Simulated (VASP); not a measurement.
Crystal: ScAg.

```
Ag Sc
1.0
     3.41200    0.00000    0.00000
     0.00000    3.41200    0.00000
     0.00000    0.00000    3.41200
Ag Sc
1 1
Direct
  0.00000 0.00000 0.00000
  0.50000 0.50000 0.50000
```

```yaml
Program: VASP 6.6.1
Task: single point
Functional: PBE
Potentials_or_basis: VASP PAW PBE potentials, release 64 (Ag, Sc_sv)
Cutoff: 520 eV
k_mesh: 8 × 8 × 8
Occupations: fermi-dirac, width 0.05 eV
Spin: no spin polarisation
```

On this cell: pressure 1.9 GPa; largest force zero by symmetry; band gap on the k mesh none (metal or under the smearing width).

The same run follows on a disturbed copy (atoms moved at random, drawn with an rms of 0.05 Å):

```
Ag Sc
1.0
     3.41200    0.00000    0.00000
     0.00000    3.41200    0.00000
     0.00000    0.00000    3.41200
Ag Sc
1 1
Cartesian
  -0.0589 0.0371 -0.0155
  1.7637 1.7395 1.7249
```

Task: What changes?

Result: The energy (extrapolated to zero smearing) moves by +12.3 meV/atom; pressure 2.2 GPa; largest force 0.405 eV/Å; band gap on the k mesh none (metal or under the smearing width).

Forces in eV/Å, atoms in the order of the input:
```
Ag   0.387 -0.012  0.118
Sc  -0.387  0.012 -0.118
```

Stress tensor (GPa, compression positive):
```
 2.07 -0.02  0.16
-0.02  2.28 -0.01
 0.16 -0.01  2.26
```

Of two timed runs behind this (PBE single point; inputs of 2 atoms), the shorter took 11 s of wall time and the longer 84 s, on one MPI rank of AMD EPYC 9R45 (Zen 5). Launch command: `mpirun -np 1 vasp_std > vasp.out`. The hosts were shared with other jobs.
